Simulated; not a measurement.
Band structure of ScCu

```yaml
crystal:
  lattice:
    - [3.25600, 0.00000, 0.00000]
    - [0.00000, 3.25600, 0.00000]
    - [0.00000, 0.00000, 3.25600]
  atoms:
    - { symbol: Sc, position: [0.50000, 0.50000, 0.50000] }
    - { symbol: Cu, position: [0.00000, 0.00000, 0.00000] }
```

Atoms are numbered in the order listed.

The conventional cell has a = 3.256 Å, b = 3.256 Å, c = 3.256 Å, α = 90.00°, β = 90.00°, γ = 90.00°. Around Sc (atom 1) lie 8 Cu at 2.82 Å. Cu (atom 2) is surrounded by 8 Sc at 2.82 Å.

The geometry is COD entry 1523972, unchecked; take it as a test cell.

All numbers below come from DFT, PBE, all-electron LAPW, Dirac equation with spin-orbit coupling.

Numerical set-up: a Γ-centred 13×13×13 k mesh, Fermi–Dirac smearing of 0.05 eV, basis error target 1 meV/atom, no spin polarisation.

Points in fractions of the reciprocal vectors of this cell: Γ (0, 0, 0), X (0, 0.5, 0), M (0.5, 0.5, 0), R (0.5, 0.5, 0.5). The path joins them by straight lines in the order Γ–X–M–Γ–R–X–R–M; legs that retrace an earlier one aren't tabulated. Energies are in eV from the Fermi level.

Problem. List the levels at R between -20 and 2 eV.

Solution. -3.47 (×4), -3.31 (×2), -2.56 (×4), -1.45 (×2), -1.41 (×4).

Problem. List the levels at Γ between -20 and 2 eV.

Solution. -7.07 (×2), -3.80 (×4), -2.97 (×4), -2.82 (×2), 0.56 (×4).

Problem. List the levels at X between -20 and 2 eV.

Solution. -4.29 (×2), -3.41 (×2), -3.26 (×2), -3.11 (×2), -2.99 (×2), -2.79 (×2), -2.03 (×2), 0.32 (×2), 1.40 (×2), 1.42 (×2).

Problem. What is the band gap?

Solution. none: bands cross the Fermi level, a metal.

The run behind this (2 atoms in its input) took 2.2 min of wall time on one thread (processor not recorded). The program was a development build.
